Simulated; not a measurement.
# Sb2Os: a single-point run

The task is a single-point run on Sb2Os. The structure is shown as the input types it.

Computed with an electronic-structure code (density functional or hybrid calculation with the settings of its input, plane waves, unless a step's input says otherwise).

### Step 1. The system as given

It takes space group Pnnm (No. 58, orthorhombic). The conventional cell has a = 5.967 Å, b = 6.723 Å, c = 3.242 Å, α = 90.00°, β = 90.00°, γ = 90.00°. Around Sb (site symmetry m) lie 3 Os at 2.65 to 2.67 Å and 1 Sb at 2.88 Å. Around Os (site symmetry 2/m) lie 6 Sb at 2.65 to 2.67 Å.

Structure file:

```cif
data_structure
_symmetry_space_group_name_H-M 'Pnnm'
_symmetry_Int_Tables_number 58
_cell_length_a 5.9671
_cell_length_b 6.7228
_cell_length_c 3.2423
_cell_angle_alpha 90.000
_cell_angle_beta 90.000
_cell_angle_gamma 90.000
_cell_volume 130.07
loop_
_atom_site_label
_atom_site_type_symbol
_atom_site_symmetry_multiplicity
_atom_site_Wyckoff_symbol
_atom_site_fract_x
_atom_site_fract_y
_atom_site_fract_z
_atom_site_occupancy
Sb1 Sb 4 g 0.31809 0.85888 0.50000 1
Os1 Os 2 a 0.50000 0.50000 0.50000 1
```

### Step 2. The run

The input, input.yaml:

```yaml
crystal:
  lattice:
    - [5.967149995, 0.0, 0.0]
    - [0.0, 6.7228446818, 0.0]
    - [0.0, 0.0, 3.2423264537]
  atoms:
    - { symbol: Sb, position: [0.3180898544, 0.8588810424, 0.5] }
    - { symbol: Sb, position: [0.6819101456, 0.1411189576, 0.5] }
    - { symbol: Sb, position: [0.1819101456, 0.3588810424, 0.0] }
    - { symbol: Sb, position: [0.8180898544, 0.6411189576, 0.0] }
    - { symbol: Os, position: [0.5, 0.5, 0.5] }
    - { symbol: Os, position: [0.0, 0.0, 0.0] }
kpoints:
  mp_grid: { grid: [4, 4, 6] }
hamiltonian:
  xc: pbe
scf:
  occupations: { method: cold, width: 1.5 }
  n_extra_bands: 5
output:
  forces: true
  stress: true
  eigenvalues: true
```

The run is started by

```console
$ dft run input.yaml --threads 4 --pin off --max-ram 4608MiB --backend cpu --events-out ev --progress --plain --runs-dir out
```

Q: Will this input give a usable result? If not, why, and what should change?

The program finished normally. Convergence says nothing about whether the input makes sense.

The suspect setting: scf.occupations.width is 1.5. Occupations are smeared over electronvolts, wider than many features of the bands.

Run again and compare: set scf.occupations.width to 0.05.

Timing: of two timed runs behind this (inputs of 6 atoms), the shorter took 7.1 s of wall time and the longer 8.1 s, on 4 threads of Arm Neoverse N1. The hosts were shared, and the program was a development build.
